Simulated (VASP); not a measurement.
# NaCoO2 (R-3m) in VASP: further runs, part 2 of 3

VASP 6.6.1. The steps go on from the part before.

### 3 Electric field gradients, PBEsol+U, collinear spin, ferromagnetic start

Contents of INCAR:

```
ALGO = Fast ; EDIFF = 1E-7
ENCUT = 700 ; GGA = PS
ISIF = 2 ; ISMEAR = -1
ISPIN = 2 ; LASPH = T
LCHARG = F ; LDAU = T
LDAUJ = 0 0 0 ; LDAUL = -1 2 -1
LDAUPRINT = 1 ; LDAUTYPE = 2
LDAUU = 0 3.3 0 ; LEFG = T
LMAXMIX = 4 ; LORBIT = 11
LREAL = F ; LWAVE = F
MAGMOM = 0 4 0 0 ; NELM = 120
PREC = Accurate ; SIGMA = 0.02
```

Contents of KPOINTS:

```
k-points
0
Gamma
  9 9 9
```

Contents of POSCAR:

```
NaCoO2
1.0
    1.4406845822      0.8317796313      5.1466551420
   -1.4406845822      0.8317796313      5.1466551420
    0.0000000000     -1.6635592627      5.1466551420
Na Co O
1 1 2
Direct
    0.0000000000      0.0000000000      0.0000000000
    0.5000000000      0.5000000000      0.5000000000
    0.2305929400      0.2305929400      0.2305929400
    0.7694070600      0.7694070600      0.7694070600
```

Potentials or basis: VASP PAW PBE potentials, release 64 (Na_pv, Co, O).

Started as:

```sh
$ cat potpaw_PBE.64/Na_pv/POTCAR potpaw_PBE.64/Co/POTCAR potpaw_PBE.64/O/POTCAR > POTCAR
$ mpirun -np 1 vasp_std > vasp.out
```

OUTCAR:

```text
EDIFF = 1E-7
   ENCUT = 700
   GGA = PS
   ISIF = 2
   ISMEAR = -1
   ISPIN = 2
   LASPH = T
   LORBIT = 11
   LREAL = F
   NELM = 120
   PREC = Accurate

 ion  position               nearest neighbor table
   1  0.000  0.000  0.000-   4 2.30   3 2.30   4 2.30   4 2.30   3 2.30   3 2.30
   2  0.500  0.500  0.500-   3 1.93   4 1.93   3 1.93   3 1.93   4 1.93   4 1.93
   3  0.231  0.231  0.231-   2 1.93   2 1.93   2 1.93   1 2.30   1 2.30   1 2.30
   4  0.769  0.769  0.769-   2 1.93   2 1.93   2 1.93   1 2.30   1 2.30   1 2.30

  LATTYP: Found a trigonal (rhomboedric) cell.
 ALAT       =     5.4088343080
 COS(alpha) =     0.8581071678

  Lattice vectors:

 A1 = (   1.4406845822,   0.8317796313,   5.1466551420)
 A2 = (  -1.4406845822,   0.8317796313,   5.1466551420)
 A3 = (   0.0000000000,  -1.6635592627,   5.1466551420)

Analysis of symmetry for initial positions (statically):
=====================================================================
 Subroutine PRICEL returns:
 Original cell was already a primitive cell.

 Routine SETGRP: Setting up the symmetry group for a
 trigonal (rhombohedral) supercell.

 Subroutine GETGRP returns: Found 12 space group operations
 (whereof 12 operations were pure point group operations)
 out of a pool of 12 trial point group operations.

The static configuration has the point symmetry D_3d.

Analysis of symmetry for dynamics (positions and initial velocities):
=====================================================================
 Subroutine PRICEL returns:
 Original cell was already a primitive cell.

 Routine SETGRP: Setting up the symmetry group for a
 trigonal (rhombohedral) supercell.

 Subroutine GETGRP returns: Found 12 space group operations
 (whereof 12 operations were pure point group operations)
 out of a pool of 12 trial point group operations.

The dynamic configuration has the point symmetry D_3d.

Analysis of structural, dynamic, and magnetic symmetry:
=====================================================================
 Subroutine PRICEL returns:
 Original cell was already a primitive cell.

 Routine SETGRP: Setting up the symmetry group for a
 trigonal (rhombohedral) supercell.

 Subroutine GETGRP returns: Found 12 space group operations
 (whereof 12 operations were pure point group operations)
 out of a pool of 12 trial point group operations.

The overall configuration has the point symmetry D_3d.

 Subroutine INISYM returns: Found 12 space group operations
 (whereof 12 operations are pure point group operations),
 and found     1 'primitive' translations

----------------------------------------------------------------------------------------

                                     Primitive cell

  volume of cell :      37.0044

[... 163 lines left out ...]
  o =  0.9857  v = -0.7583  0.0000 -0.0000  0.6519  0.0000  0.0000  0.0000  0.0000  0.0000  0.0000      0.0000  0.0000  0.0000  0.0000  0.0000  0.0000  0.0000  0.0000  0.0000  0.0000
  o =  1.0723  v =  0.0000  0.7583 -0.0000 -0.0000  0.6519  0.0000  0.0000  0.0000  0.0000  0.0000      0.0000  0.0000  0.0000  0.0000  0.0000  0.0000  0.0000  0.0000  0.0000  0.0000
  o =  1.0723  v = -0.6519  0.0000  0.0000 -0.7583 -0.0000  0.0000  0.0000  0.0000  0.0000  0.0000      0.0000  0.0000  0.0000  0.0000  0.0000  0.0000  0.0000  0.0000  0.0000  0.0000

 number of electron      28.0000002 magnetization       3.9999711

 Free energy of the ion-electron system (eV)
  ---------------------------------------------------
  ext. energy  EPLUGINS =         0.00000000
  ---------------------------------------------------
  free energy    TOTEN  =       -22.08830731 eV

  energy without entropy =      -22.08830731  energy(sigma->0) =      -22.08830731

 E-fermi :   5.9013     XC(G=0): -11.8804

 val. band max:        5.5849668784   @ k =   0.4444   0.4444   0.4444
 cond. band min:       6.2275769947   @ k =   0.0000   0.0000   0.0000
 fundamental gap:      0.6426101163
 Fermi energy:         5.9013384424

 spin component 1

 k-point     1 :       0.0000    0.0000    0.0000
  band No.  band energies     occupation
      1     -16.7095      1.00000
      2     -16.4538      1.00000
      3     -16.4538      1.00000
      4     -14.1339      1.00000
      5     -11.9855      1.00000
      6      -2.3655      1.00000
[... 1097 lines left out ...]
     19      17.0764      0.00000
     20      18.6117      0.00000

 [... further k-points ...]
[... 5 lines left out ...]
  --------------------------------------------------------------------------------------
  -------------------------------------------------------------------------------------
  Total        5.3227619      5.3227619      4.3304528     -0.0000000     -0.0000000      0.0000000
  in kB      230.4592348    230.4592348    187.4952997     -0.0000000     -0.0000000      0.0000000
  external PRESSURE =     216.1379231 kB  Pullay stress =       0.0000000 kB

 VOLUME and BASIS-vectors are now :
 -----------------------------------------------------------------------------
  energy-cutoff  :      700.00
  volume of cell :       37.00
      direct lattice vectors                 reciprocal lattice vectors
     1.440684582  0.831779631  5.146655142     0.347057230  0.200373585  0.064766984
    -1.440684582  0.831779631  5.146655142    -0.347057230  0.200373585  0.064766984
     0.000000000 -1.663559263  5.146655142     0.000000000 -0.400747170  0.064766984

 POSITION                                       TOTAL-FORCE (eV/Angst)
 -----------------------------------------------------------------------------------
      0.00000      0.00000      0.00000         0.000000      0.000000      0.000000
      0.00000     -0.00000      7.71998         0.000000      0.000000      0.000000
      0.00000     -0.00000      3.56035         0.000000     -0.000000      1.591114
      0.00000     -0.00000     11.87962         0.000000      0.000000     -1.591114
 -----------------------------------------------------------------------------------
    total drift:                                0.000000     -0.000000      0.000000

  FREE ENERGIE OF THE ION-ELECTRON SYSTEM (eV)
  ---------------------------------------------------
  free  energy   TOTEN  =       -22.0883073130 eV

  energy  without entropy=      -22.0883073116  energy(sigma->0) =      -22.08830731

 Electric field gradients (V/A^2)
---------------------------------------------------------------------
 ion       V_xx      V_yy      V_zz      V_xy      V_xz      V_yz
---------------------------------------------------------------------
   1       7.989     7.989   -15.977    -0.000     0.000     0.000
   2     102.185   102.185  -204.370     0.000     0.000     0.000
   3       8.264     8.264   -16.528    -0.000    -0.000     0.000
   4       8.264     8.264   -16.528     0.000     0.000     0.000
---------------------------------------------------------------------

 Electric field gradients after diagonalization (V/A^2)
 (convention: |V_zz| > |V_xx| > |V_yy|)
----------------------------------------------------------------------
 ion       V_xx      V_yy      V_zz     asymmetry (V_yy - V_xx)/ V_zz
----------------------------------------------------------------------
   1       7.989     7.989   -15.977       0.000
   2     102.185   102.185  -204.370       0.000
   3       8.264     8.264   -16.528       0.000
   4       8.264     8.264   -16.528       0.000
----------------------------------------------------------------------

           NMR quadrupolar parameters

 Cq : quadrupolar parameter    Cq=e*Q*V_zz/h
 eta: asymmetry parameters     (V_yy - V_xx)/ V_zz
 Q  : nuclear electric quadrupole moment in mb (millibarn)
----------------------------------------------------------------------
 ion       Cq(MHz)       eta       Q (mb)
----------------------------------------------------------------------
   1      -0.039       0.000       1.000
   2      -0.494       0.000       1.000
   3      -0.040       0.000       1.000
   4      -0.040       0.000       1.000
----------------------------------------------------------------------

 total charge

# of ion       s       p       d       tot
------------------------------------------
    1        0.078   6.022   0.000   6.100
    2        0.438   0.680   7.057   8.175
    3        1.553   3.501   0.000   5.054
    4        1.553   3.501   0.000   5.054
--------------------------------------------------
tot          3.622  13.704   7.057  24.383

 magnetization (x)

# of ion       s       p       d       tot
------------------------------------------
    1        0.005   0.006   0.000   0.012
    2        0.012   0.019   3.095   3.125
    3        0.019   0.344   0.000   0.363
    4        0.019   0.344   0.000   0.363
--------------------------------------------------
tot          0.055   0.713   3.095   3.862
```

OSZICAR:

```text
N       E                     dE             d eps       ncg     rms          rms(c)
DAV:   1     0.304980467456E+03    0.30498E+03   -0.17201E+04  6840   0.226E+03
DAV:   2     0.382119814458E+01   -0.30116E+03   -0.28025E+03  7164   0.483E+02
DAV:   3    -0.285471390932E+02   -0.32368E+02   -0.31758E+02  7812   0.164E+02
[... 12 lines left out ...]
RMM:  16    -0.220882845511E+02   -0.63778E-04   -0.13847E-04  9160   0.114E-01    0.329E-02
RMM:  17    -0.220883062565E+02   -0.21705E-04   -0.47054E-05 10128   0.505E-02    0.164E-02
RMM:  18    -0.220883067385E+02   -0.48194E-06   -0.10834E-05  8918   0.272E-02    0.475E-03
RMM:  19    -0.220883072340E+02   -0.49554E-06   -0.40599E-06  9578   0.130E-02    0.453E-03
RMM:  20    -0.220883073100E+02   -0.75964E-07   -0.10588E-06  8505   0.620E-03    0.209E-03
RMM:  21    -0.220883073130E+02   -0.30323E-08   -0.20284E-07  5767   0.354E-03
   1 F= -.22088307E+02 E0= -.22088307E+02  d E =-.139590E-08  mag=     4.0000
```

Wall time 7.4 min (1 thread of Intel Xeon 6975P-C (Granite Rapids), shared host); peak memory 0.51 GiB.

What came out:

```
Free energy                                           : -22.0883 eV
Pressure                                              : 21.6 GPa
Largest force                                         : 1.591 eV/Å
Band gap on the k mesh                                : 0.64 eV, indirect (least direct gap 0.65 eV)
Net moment                                            : 4.00 μB per cell
Site moments                                          : Na +0.01; Co +3.12; O +0.36 μB
Valence electrons inside the program's atomic spheres : Na 6.10; Co 8.18; O 5.05
```

Forces on the atoms (eV/Å):
```
Na   0.000  0.000  0.000
Co   0.000  0.000  0.000
O    0.000  0.000  1.591
O    0.000  0.000 -1.591
```

Electric field gradients, principal values (V/Å²):
```tsv
atom	Vxx	Vyy	Vzz
1 Na	7.989	7.989	-15.977
2 Co	102.185	102.185	-204.370
3 O	8.264	8.264	-16.528
4 O	8.264	8.264	-16.528
```

Eigenvalues of the final occupation matrices:
| site | spin | trace | eigenvalues |
| --- | --- | --- | --- |
| site 2 d | 1 | 5.10 | 0.98 0.99 0.99 1.07 1.07 |
| site 2 d | 2 | 2.00 | 0.11 0.11 0.41 0.41 0.96 |

Caveat: the PAW data sets were made with another functional, which shifts forces and pressure a little; an odd mesh through Γ misses points on the zone boundary, where band edges often lie; a cell with one magnetic atom can't hold antiferromagnetic order, which such compounds often take. The state reached can hang on the start; a lower one may exist.

(Part 2 of 3 ends here.)
